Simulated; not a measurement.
# MnPd: reference runs

How does MnPd come out in PBE? The cell is run as given.

All numbers are computed with an electronic-structure code; they aren't measurements. Logs are shortened: lines on timing, memory, paths and dates and some standing lists are left out, and cuts for length are marked.

**1. The cell of the first run**

The cell holds a slab with vacuum, 8 atoms: a = 3.110 Å, b = 3.110 Å, c = 25.885 Å, α = 90.00°, β = 90.00°, γ = 90.00°.

**2. Single point, PBE, collinear spin, ferromagnetic start (the (1 0 0) slab of MnPd, cut from the database cell, not relaxed)**

input.yaml reads:

```yaml
crystal:
  lattice:
    - [3.11012508, 0.0, 0.0]
    - [0.0, 3.11012508, 0.0]
    - [0.0, 0.0, 25.88543778]
  atoms:
    - { symbol: Pd, position: [0.5, 0.5, 0.2897381943] }
    - { symbol: Mn, position: [0.0, 0.0, 0.3498129959], spin: 4.0 }
    - { symbol: Pd, position: [0.5, 0.5, 0.4098877975] }
    - { symbol: Mn, position: [0.0, 0.0, 0.4699625992], spin: 4.0 }
    - { symbol: Pd, position: [0.5, 0.5, 0.5300374008] }
    - { symbol: Mn, position: [0.0, 0.0, 0.5901122025], spin: 4.0 }
    - { symbol: Pd, position: [0.5, 0.5, 0.6501870041] }
    - { symbol: Mn, position: [0.0, 0.0, 0.7102618057], spin: 4.0 }
hamiltonian:
  xc: pbe
  pseudopotentials: { kind: paw }
magnetization:
  spin_polarized: true
kpoints:
  mp_grid: { grid: [9, 9, 1] }
scf:
  occupations: { method: fermi_dirac, width: 0.05 }
output:
  forces: true
  eigenvalues: true
efield:
  axis: 3
  dipole_correction: true
  ramp_width: 0.04
```

Potentials or basis: built-in PAW.

The run is started by

```bash
$ dft run input.yaml --threads 4 --pin off --max-ram 11264MiB --backend cpu --events-out ev --progress --plain --runs-dir out
```

The log of the run:

```text
Warning: RAYON_NUM_THREADS=4 ignored (pool sized by the plan → 4); use --threads N
Engine: dft, aarch64-unknown-linux-gnu
Pseudopotentials: kind: paw
Pseudopotential: Pd, paw, valence charge 18, recommended cutoff 420 eV (normal), Pd.paw
Pseudopotential: Mn, paw, valence charge 15, recommended cutoff 420 eV (normal), Mn.paw
Functional definition: PBE
  parameter kappa = 0.804
  parameter beta = 0.06672455060314922
  exchange = pbe_x(kappa = kappa, mu = beta*pi^2/3)
  correlation = pbe_c(beta = beta)
Crystal: 8 atoms, lattice volume = 250.387 Å³
Basis set: ecut = 420 eV, 4951 PW (Γ), exchange–correlation on 48×48×360 points (8 copies of the dense FFT grid, shifted against one another)
Bands: 89, of which v1, the nominal top of the filled ones, is band 66 counted from 1 (65 counted from 0)
Symmetry: 8 space group operations
k-points: 15 of 81
Non-local potential: Pd, projectors of the file, l = 0: 2, l = 1: 2, l = 2: 2, l = 3: 1
Non-local potential: Mn, projectors of the file, l = 0: 3, l = 1: 2, l = 2: 3, l = 3: 1
PAW form: soft (Blöchl's): semilocal exchange-correlation on the pseudo side does not see the compensation charge
[... 42 lines left out ...]
--- Per-component energies (eV) ---
  E_band       = -3038.177344
  E_kinetic    = 3253.081562
  E_local      = -206265.787852  (includes V_loc(G=0)·N_el)
  E_nonlocal   = 1865.199902
  E_hartree    = 101033.087919
  E_xc         = -1119.857048
  E_vxc        = -1415.297437  (∫ρ·V_xc dr)
  E_paw        = -20220.688094  (= ΣΔE_a)
  E_vpaw       = -2542.024502  (= ΣTr[D̂ρ^β])
  E_aug_tail   = 0.000855  (compensation charges beyond the density's cutoff)
  E_efield     = 0.001844  (sawtooth field / dipole correction)
  E_vefield    = 0.485423  (∫n·V_field dr)
  E_ewald      = 77968.972330
  E_smearing   = -0.045836  (= −TS)
  E_closure    = 0.000000  (closes the sum)
  Σ components = -43486.034418   (vs F -43486.034418, Δ=0.00e0)
--- Forces (eV/Å), atoms counted from 1 ---
  atom   1  Pd     0.00000000     0.00000000     0.49416328
  atom   2  Mn    -0.00000000     0.00000000    -0.78164015
  atom   3  Pd    -0.00000000     0.00000000     0.11343537
  atom   4  Mn     0.00000000     0.00000000    -0.03104786
  atom   5  Pd    -0.00000000     0.00000000     0.09166263
  atom   6  Mn    -0.00000000     0.00000000    -0.00725954
  atom   7  Pd    -0.00000000     0.00000000     0.45400534
  atom   8  Mn     0.00000000     0.00000000    -0.33329973
  max |Σ_I F_I| component: 1.93e-5 eV/Å
--- Band table (eV; the first three rows and the last of 30) ---
  k-point 0 ↑: bands = ["-78.6741", "-78.6471", "-78.5798", "-77.5548", "-75.4767", "-75.0356", "-75.0196", "-74.9273", "-44.4401", "-44.4006", "-44.3933", "-44.3933", "-44.3516", "-44.3516", "-44.3066", "-44.3066", "-44.2990", "-44.2910", "-44.1435", "-44.1435", "-43.7827", "-43.7549", "-43.7526", "-43.7526", "-43.7272", "-43.7272", "-43.6751", "-43.6499", "-43.6499", "-43.3010", "-43.2683", "-43.2683", "-1.5557", "-0.8410", "0.1431", "0.9383", "0.9686", "1.2062", "1.2696", "1.3632", "1.5874", "1.7167", "2.3229", "2.5420", "2.9001", "2.9001", "2.9633", "2.9633", "2.9743", "3.0279", "3.0638", "3.0638", "3.2550", "3.5835", "3.6165", "3.6550", "3.6550", "3.7563", "3.8496", "3.8496", "4.1199", "4.1398", "4.3699", "4.3699", "4.4036", "4.4409", "4.4891", "4.7131", "4.9026", "4.9525", "4.9525", "4.9637", "5.2432", "5.3861", "5.3861", "5.5586", "5.6771", "6.6787", "8.2348", "9.4608", "10.1138", "11.2763", "11.4282", "12.8903", "13.6295", "14.2280", "14.2280", "15.3586", "15.3586"]
  k-point 1 ↑: bands = ["-78.6737", "-78.6468", "-78.5794", "-77.5545", "-75.4765", "-75.0354", "-75.0194", "-74.9271", "-44.4411", "-44.4019", "-44.3989", "-44.3914", "-44.3661", "-44.3489", "-44.3143", "-44.3050", "-44.2989", "-44.2837", "-44.1471", "-44.1448", "-43.7798", "-43.7591", "-43.7533", "-43.7513", "-43.7304", "-43.7282", "-43.6751", "-43.6543", "-43.6492", "-43.2996", "-43.2739", "-43.2688", "-1.3390", "-0.6435", "0.2950", "1.0333", "1.0780", "1.2660", "1.3322", "1.4485", "1.5916", "1.8173", "2.3473", "2.5956", "2.7479", "2.7953", "2.8058", "2.9165", "2.9466", "3.0376", "3.0435", "3.1465", "3.2511", "3.3198", "3.6815", "3.7852", "3.8144", "3.8611", "3.9097", "3.9404", "4.0720", "4.1652", "4.2465", "4.2527", "4.3931", "4.4731", "4.6671", "4.6684", "4.7422", "4.7935", "4.9561", "5.1321", "5.2064", "5.2129", "5.4442", "5.5494", "5.7782", "6.8966", "8.4837", "9.6758", "10.3504", "11.5054", "11.6542", "12.9424", "13.2096", "13.8260", "13.9703", "14.6573", "15.2605"]
  k-point 2 ↑: bands = ["-78.6727", "-78.6457", "-78.5784", "-77.5535", "-75.4758", "-75.0347", "-75.0187", "-74.9264", "-44.4440", "-44.4185", "-44.4005", "-44.3940", "-44.3868", "-44.3420", "-44.3331", "-44.3008", "-44.2991", "-44.2737", "-44.1556", "-44.1485", "-43.7740", "-43.7639", "-43.7552", "-43.7539", "-43.7371", "-43.7308", "-43.6758", "-43.6649", "-43.6475", "-43.2962", "-43.2880", "-43.2700", "-0.7246", "-0.1094", "0.6307", "1.1588", "1.2684", "1.3920", "1.4164", "1.4943", "1.8067", "2.2056", "2.3895", "2.4539", "2.5246", "2.7431", "2.7825", "2.9210", "2.9676", "3.0050", "3.1131", "3.1190", "3.2075", "3.3357", "3.8273", "3.8628", "3.9036", "3.9262", "3.9699", "4.0679", "4.1058", "4.1567", "4.1689", "4.1966", "4.2792", "4.4435", "4.5464", "4.6795", "4.6884", "4.8415", "4.8532", "4.9647", "5.2262", "5.2832", "5.5219", "5.5959", "6.0767", "7.4395", "9.0509", "10.2140", "10.5543", "10.9000", "11.4335", "12.0422", "12.3811", "13.0050", "14.0545", "14.3272", "14.4726"]
  k-point 14 ↓: bands = ["-78.3340", "-78.3285", "-78.2438", "-77.2793", "-70.9997", "-70.7369", "-70.7345", "-70.5859", "-44.0970", "-44.0969", "-44.0794", "-44.0793", "-44.0734", "-44.0426", "-44.0147", "-44.0147", "-43.9502", "-43.0639", "-43.0639", "-43.0081", "-39.8690", "-39.8243", "-39.8242", "-39.5768", "-39.5767", "-39.5765", "-39.5752", "-39.5749", "-39.5550", "-39.4198", "-39.4197", "-39.4181", "1.2993", "1.5970", "1.8953", "2.0990", "2.1032", "2.1447", "2.4316", "2.4474", "2.7595", "2.7659", "2.8667", "3.0918", "3.7081", "3.7091", "3.8604", "4.6103", "4.6326", "4.7045", "4.8397", "5.2504", "5.3889", "5.6379", "5.7363", "5.8216", "5.8576", "6.0597", "6.2838", "6.4685", "6.4836", "6.5679", "7.6307", "7.6675", "7.7728", "7.8285", "7.9605", "8.0266", "8.3399", "8.5151", "8.6725", "8.7090", "8.7792", "9.0029", "9.3998", "9.9380", "10.6711", "11.4159", "11.9061", "12.9315", "13.0700", "13.3709", "13.4452", "13.5814", "13.9221", "13.9559", "14.1480", "14.2619", "14.6527"]
```

Run time: 32 s. Hardware: 4 threads of Arm Neoverse V1, shared host; peak memory 1 GiB.

Results:

```yaml
Free_energy: -43486.0344 eV
Largest_force: 0.782 eV/Å
Band_gap_on_the_k_mesh: none (metal or under the smearing width)
Net_moment: 18.19 μB per cell
Absolute_moment: 18.48 μB per cell
Site_moments: Pd +0.32, +0.37, +0.38, +0.34; Mn +3.97, +3.94, +3.92, +4.14 μB
Work_function_of_the_upper_face: 3.39 eV
Work_function_of_the_lower_face: 4.73 eV
Dipole_across_the_slab: 0.071 e·Å
```

Forces on the atoms (eV/Å):
```
Pd   0.000  0.000  0.494
Mn   0.000  0.000 -0.782
Pd   0.000  0.000  0.113
Mn   0.000  0.000 -0.031
Pd   0.000  0.000  0.092
Mn   0.000  0.000 -0.007
Pd   0.000  0.000  0.454
Mn   0.000  0.000 -0.333
```

Levels at points of the mesh, in eV from the Fermi level:
Spin up:
```tsv
k point	band 73	band 74	band 75	band 76	band 77	band 78	band 79	band 80
(0.00, 0.00, 0.00)	-0.99	-0.85	-0.85	-0.68	-0.56	0.44	2.00	3.22
```
Spin down:
```
           k point  band 54  band 55  band 56  band 57  band 58  band 59  band 60  band 61
(0.00, 0.00, 0.00)    -1.49    -1.49    -1.10    -0.34     0.13     0.44     0.47     0.79
```

Caveat: the magnetic or orbital state may not be the lowest.
